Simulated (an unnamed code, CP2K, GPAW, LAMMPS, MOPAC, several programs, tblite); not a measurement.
# ZnCdSe2 from cheap methods to r2SCAN, part 2 of 3

Aim: run ZnCdSe2 through methods of unlike cost and see what each gets.

Several programs; a static lattice, no spin polarisation. The steps go on from the part before.

## (5) PBE/single-zeta (small basis, GPAW 26.7.0)

A small atomic basis brings errors of its own in gap and pressure, and the grid adds noise to the pressure.

run.py reads:

```python
import json
from ase import Atoms
from gpaw import GPAW, PW, FermiDirac

atoms = Atoms(['Zn', 'Cd', 'Se', 'Se'],
              cell=[[4.14984344, 0.0, 0.0], [0.0, 4.14984344, 0.0], [0.0, 0.0, 5.95691823]],
              scaled_positions=[[0.5, 0.5, 0.5], [0.0, 0.0, 0.0], [0.0, 0.5, 0.726218972], [0.5, 0.0, 0.273781028]],
              pbc=True)
calc = GPAW(mode='lcao', basis='sz(dzp)', h=0.2, xc='PBE', kpts={'size': (4, 4, 4), 'gamma': True},
            occupations=FermiDirac(0.02), maxiter=100, legacy_gpaw=True, txt='gpaw.txt')
atoms.calc = calc
res = {'energy': atoms.get_potential_energy(force_consistent=True)}
res['electrons'] = calc.get_number_of_electrons()
res['k'] = calc.get_ibz_k_points().tolist()
res['levels'] = [calc.get_eigenvalues(kpt=i).tolist() for i in range(len(res['k']))]
points = [[0.0, 0.0, 0.0], [0.0, 0.5, 0.0], [0.5, 0.5, 0.0], [0.0, 0.0, 0.5], [0.0, 0.5, 0.5], [0.5, 0.5, 0.5]]
bands = calc.fixed_density(kpts=points, symmetry='off', txt='bands.txt')
res['points'] = [bands.get_eigenvalues(kpt=i).tolist() for i in range(len(points))]
json.dump(res, open('results.json', 'w'))
print('free energy (eV):', round(res['energy'], 5))
```

Command:

```console
> python run.py
```

The program printed, shortened:

```text
[...]
    cutoffs:
[...]
  Total Charge: 0.000000
[...]
Number of atoms: 4
[...]
Number of bands in calculation: 26
Number of valence electrons: 36
[...]
iter:   1    -9.244405        c
[...]
iter:   7    -9.082663c       c -4.24c
Converged after 7 iterations.
Dipole moment: (-3.606977, -3.606977, -1.834966) |e|*Ang
Energy contributions relative to reference atoms: (reference = -333241.509251)
Kinetic:        +67.516968
Potential:      -58.568054
External:        +0.000000
XC:             -18.274090
Entropy (-ST):   -0.000000
Local:           +0.242513
SIC:             +0.000000
--------------------------
Free energy:     -9.082663
Extrapolated:    -9.082663
[...]
 Kpt  Band  Eigenvalues  Occupancy
  0    16      3.72469    2.00000
  0    17      3.72469    2.00000
  0    18      4.50978    0.00000
  0    19      7.75074    0.00000
  1    16      3.37542    2.00000
  1    17      3.37542    2.00000
  1    18      5.88283    0.00000
  1    19      7.87090    0.00000
Fermi level: 4.12511
Gap: 0.785 eV
Transition (v -> c):
  (s=0, k=0, n=17, [0.00, 0.00, 0.00]) -> (s=0, k=0, n=18, [0.00, 0.00, 0.00])
No difference between direct/indirect transitions
free energy (eV): -9.08266
```

Gap 0.79 eV.

## (6) PBE/SZV (small basis, CP2K 2026.2)

run.inp reads:

```
&GLOBAL
 PROJECT run
 RUN_TYPE ENERGY_FORCE
 PRINT_LEVEL LOW
&END GLOBAL
&FORCE_EVAL
 METHOD QS
 STRESS_TENSOR ANALYTICAL
 &DFT
  BASIS_SET_FILE_NAME BASIS_MOLOPT
  POTENTIAL_FILE_NAME GTH_POTENTIALS
  &QS
   EXTRAPOLATION USE_GUESS
  &END QS
  &MGRID
   CUTOFF 500
   REL_CUTOFF 50
  &END MGRID
  &XC
   &XC_FUNCTIONAL PBE
   &END XC_FUNCTIONAL
  &END XC
  &KPOINTS
   SCHEME MONKHORST-PACK 5 5 5
   SYMMETRY F
   FULL_GRID F
  &END KPOINTS
  &SCF
   ADDED_MOS 10
   EPS_SCF 1e-6
   MAX_SCF 80
   &DIAGONALIZATION
   &END DIAGONALIZATION
   &MIXING
    METHOD BROYDEN_MIXING
    ALPHA 0.3
   &END MIXING
   &SMEAR
    METHOD FERMI_DIRAC
    ELECTRONIC_TEMPERATURE [K] 232
   &END SMEAR
   &PRINT
    &ITERATION_INFO
    &END ITERATION_INFO
   &END PRINT
  &END SCF
  &PRINT
   &BAND_STRUCTURE
    FILE_NAME bands.bs
    ADDED_MOS 6
    &KPOINT_SET
     UNITS B_VECTOR
     SPECIAL_POINT 0.00000000 0.00000000 0.00000000
     NPOINTS 0
    &END KPOINT_SET
    &KPOINT_SET
     UNITS B_VECTOR
     SPECIAL_POINT 0.00000000 0.50000000 0.00000000
     NPOINTS 0
    &END KPOINT_SET
    &KPOINT_SET
     UNITS B_VECTOR
     SPECIAL_POINT 0.50000000 0.50000000 0.00000000
     NPOINTS 0
    &END KPOINT_SET
    &KPOINT_SET
     UNITS B_VECTOR
     SPECIAL_POINT 0.00000000 0.00000000 0.50000000
     NPOINTS 0
    &END KPOINT_SET
    &KPOINT_SET
     UNITS B_VECTOR
     SPECIAL_POINT 0.00000000 0.50000000 0.50000000
     NPOINTS 0
    &END KPOINT_SET
    &KPOINT_SET
     UNITS B_VECTOR
     SPECIAL_POINT 0.50000000 0.50000000 0.50000000
     NPOINTS 0
    &END KPOINT_SET
    &KPOINT_SET
     UNITS B_VECTOR
     SPECIAL_POINT 0.25000000 0.00000000 0.00000000
     NPOINTS 0
    &END KPOINT_SET
    &KPOINT_SET
     UNITS B_VECTOR
     SPECIAL_POINT 0.00000000 0.25000000 0.00000000
     NPOINTS 0
    &END KPOINT_SET
    &KPOINT_SET
     UNITS B_VECTOR
     SPECIAL_POINT 0.00000000 0.00000000 0.25000000
     NPOINTS 0
    &END KPOINT_SET
    &KPOINT_SET
     UNITS B_VECTOR
     SPECIAL_POINT 0.25000000 0.25000000 0.00000000
     NPOINTS 0
    &END KPOINT_SET
    &KPOINT_SET
     UNITS B_VECTOR
     SPECIAL_POINT 0.25000000 0.00000000 0.25000000
     NPOINTS 0
    &END KPOINT_SET
    &KPOINT_SET
     UNITS B_VECTOR
     SPECIAL_POINT 0.00000000 0.25000000 0.25000000
     NPOINTS 0
    &END KPOINT_SET
    &KPOINT_SET
     UNITS B_VECTOR
     SPECIAL_POINT 0.25000000 0.25000000 0.25000000
     NPOINTS 0
    &END KPOINT_SET
   &END BAND_STRUCTURE
  &END PRINT
 &END DFT
 &SUBSYS
  &CELL
   A 4.14984344 0.00000000 0.00000000
   B 0.00000000 4.14984344 0.00000000
   C -0.00000000 0.00000000 5.95691823
  &END CELL
  &COORD
   SCALED
   Zn 0.50000000 0.50000000 0.50000000
   Cd 0.00000000 0.00000000 -0.00000000
   Se 0.00000000 0.50000000 0.72621897
   Se 0.50000000 0.00000000 0.27378103
  &END COORD
  &KIND Zn
   BASIS_SET SZV-MOLOPT-SR-GTH
   POTENTIAL GTH-PBE
  &END KIND
  &KIND Cd
   BASIS_SET SZV-MOLOPT-SR-GTH
   POTENTIAL GTH-PBE
  &END KIND
  &KIND Se
   BASIS_SET SZV-MOLOPT-SR-GTH
   POTENTIAL GTH-PBE
  &END KIND
 &END SUBSYS
 &PRINT
  &STRESS_TENSOR
  &END STRESS_TENSOR
  &FORCES
  &END FORCES
 &END PRINT
&END FORCE_EVAL
```

Command:

```console
> cp2k.psmp -i run.inp
```

The program printed, shortened:

```text
[...]
 CP2K| version string:                                       CP2K version 2026.2
[...]
                             - Atoms:                                          4
[...]
                             - Spherical basis functions:                     26
[...]
 Number of electrons:                                                         36
[...]
  *** SCF run converged in    12 steps ***
[...]
  Overlap energy of the core charge distribution:               0.00000000726510
  Self energy of the core charge distribution:               -193.33298670449318
  Core Hamiltonian energy:                                     58.95049905672646
  Hartree energy:                                              28.75882412654197
  Exchange-correlation energy:                                -19.89082831975255
  Electronic entropic energy:                                  -0.00000000000000
  Fermi energy:                                                 0.13572080181457
  Total energy:                                              -125.51449183371220
  Total energy (extrapolated to T->0):                       -125.51449183371220
[...]
 ENERGY| Total FORCE_EVAL ( QS ) energy [hartree]           -125.514488768684956
[...]
```

Gap 1.14 eV; pressure 5.3 GPa.

Further single points at scaled volumes (the reference cell, shape and fractional coordinates held; logs not shown):

| volume (Å³/atom) | energy (meV/atom, from the lowest) |
| --- | --- |
| 22.57 | 238.3 |
| 24.11 | 105.9 |
| 25.65 | 31.4 |
| 27.19 | 0.0 |
| 28.72 | 0.5 |

A third-order Birch-Murnaghan fit gives V₀ = 27.90 Å³ an atom and B₀ = 53 GPa, with shape and fractional coordinates held.

## (7) GLLB-SC (model potential, GPAW 26.7.0)

GLLB-SC adds a derivative discontinuity to the Kohn-Sham gap; it has no energy to relax with.

run.py reads:

```python
import json
from ase import Atoms
from gpaw import GPAW, PW, FermiDirac

atoms = Atoms(['Zn', 'Cd', 'Se', 'Se'],
              cell=[[4.14984344, 0.0, 0.0], [0.0, 4.14984344, 0.0], [0.0, 0.0, 5.95691823]],
              scaled_positions=[[0.5, 0.5, 0.5], [0.0, 0.0, 0.0], [0.0, 0.5, 0.726218972], [0.5, 0.0, 0.273781028]],
              pbc=True)
calc = GPAW(mode=PW(400), xc='GLLBSC', kpts={'size': (4, 4, 4), 'gamma': True},
            occupations=FermiDirac(0.02), maxiter=100, legacy_gpaw=True, txt='gpaw.txt')
atoms.calc = calc
res = {'energy': atoms.get_potential_energy(force_consistent=True)}
res['electrons'] = calc.get_number_of_electrons()
res['k'] = calc.get_ibz_k_points().tolist()
res['levels'] = [calc.get_eigenvalues(kpt=i).tolist() for i in range(len(res['k']))]
points = [[0.0, 0.0, 0.0], [0.0, 0.5, 0.0], [0.5, 0.5, 0.0], [0.0, 0.0, 0.5], [0.0, 0.5, 0.5], [0.5, 0.5, 0.5]]
bands = calc.fixed_density(kpts=points, symmetry='off', nbands=round(res['electrons']) // 2 + 6, convergence={'bands': -2}, txt='bands.txt')
res['points'] = [bands.get_eigenvalues(kpt=i).tolist() for i in range(len(points))]
homo, lumo = bands.get_homo_lumo()
potential = calc.hamiltonian.xc.response.calculate_discontinuity_potential(homo, lumo)
res['discontinuity'] = bands.hamiltonian.xc.response.calculate_discontinuity(potential)
json.dump(res, open('results.json', 'w'))
print('free energy (eV):', round(res['energy'], 5))
```

Command:

```console
> python run.py
```

The program printed, shortened:

```text
[...]
  mode: {ecut: 400.0,
[...]
    cutoffs:
[...]
  Cutoff energy: 400.000 eV
[...]
  Total Charge: 0.000000
[...]
Number of atoms: 4
[...]
Number of bands in calculation: 26
Number of valence electrons: 36
[...]
iter:   1   -13.580667
[...]
iter:  17   -12.392810c  -8.02c -4.70c
Converged after 17 iterations.
Dipole moment: (-0.000000, -0.000000, -0.000000) |e|*Ang
Energy contributions relative to reference atoms: (reference = -333039.691964)
Kinetic:       +116.130300
Potential:     -106.491915
External:        +0.000000
XC:             -22.787823
Entropy (-ST):   -0.000000
Local:           +0.756628
SIC:             +0.000000
--------------------------
Free energy:    -12.392810
Extrapolated:   -12.392810
GLLBSC response reference energy: 2.34892 eV (from HOMO)
[...]
 Kpt  Band  Eigenvalues  Occupancy
  0    16      2.34909    2.00000
  0    17      2.34909    2.00000
  0    18      3.50884    0.00000
  0    19      5.90462    0.00000
  1    16      2.01992    2.00000
  1    17      2.01992    2.00000
  1    18      4.74245    0.00000
  1    19      6.06176    0.00000
Fermi level: 3.03245
Gap: 1.160 eV
Transition (v -> c):
  (s=0, k=0, n=17, [0.00, 0.00, 0.00]) -> (s=0, k=0, n=18, [0.00, 0.00, 0.00])
No difference between direct/indirect transitions
free energy (eV): -12.39281
```

Kohn-Sham gap 1.16 eV; with the derivative discontinuity of 0.50 eV the gap is 1.66 eV.

(Continued in part 3 of 3.)
